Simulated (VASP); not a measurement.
Input of a VASP 6.6.1 run:

The input INCAR:

```
SYSTEM = GaAs
PREC = Accurate ; ENCUT = 600
EDIFF = 1E-6 ; ISMEAR = -1
SIGMA = 0.05 ; LREAL = .False.
LASPH = .True. ; NELM = 60
ALGO = Normal ; ISIF = 3
LWAVE = .False. ; LCHARG = .False.
GGA = PS ; IBRION = 2
NSW = 60 ; EDIFFG = -0.01
```

Contents of KPOINTS:

```
regular mesh
0
Gamma
  8 8 4
  0 0 0
```

The input POSCAR:

```
GaAs
1.0
    3.9935904432      0.0000000000      0.0000000000
   -1.9967952216      3.4585507761      0.0000000000
    0.0000000000      0.0000000000      6.5861091900
As Ga
2 2
Direct
    0.6666666667      0.3333333333      0.8740159000
    0.3333333333      0.6666666667      0.3740159000
    0.6666666667      0.3333333333      0.4999841000
    0.3333333333      0.6666666667      0.9999841000
```

Potentials or basis: VASP PAW PBE potentials, release 64 (As, Ga_d).

The run is started by

```sh
$ cat potpaw_PBE.64/As/POTCAR potpaw_PBE.64/Ga_d/POTCAR > POTCAR
$ mpirun -np 1 vasp_std > vasp.out
```

Task: Predict the space group after relaxing (to 0.05 Å).

Result: P6_3mc (No. 186).

Task: What does it give for the relaxed volume?

Result: 22.67 Å³/atom.

Task: What does it give for the relaxed cell?

Result: a = 3.990 Å, b = 3.990 Å, c = 6.576 Å, α = 90.00°, β = 90.00°, γ = 120.00°.

Task: What does it give for the band gap on the k mesh?

Result: 0.43 eV, direct.

Forces in eV/Å, atoms in the order of the input:
```
As   0.000  0.000  0.003
As   0.000  0.000  0.003
Ga   0.000  0.000 -0.003
Ga   0.000  0.000 -0.003
```

Caveat: the PAW data sets were made with another functional, which shifts forces and pressure a little. A hybrid or GW would open this gap; PBEsol tends to underestimate it.

The PBEsol cell relaxation behind this (4 atoms in its input) took 99 s of wall time on one MPI rank of AMD EPYC 9R45 (Zen 5). The host was shared with other jobs, which can slow a run.
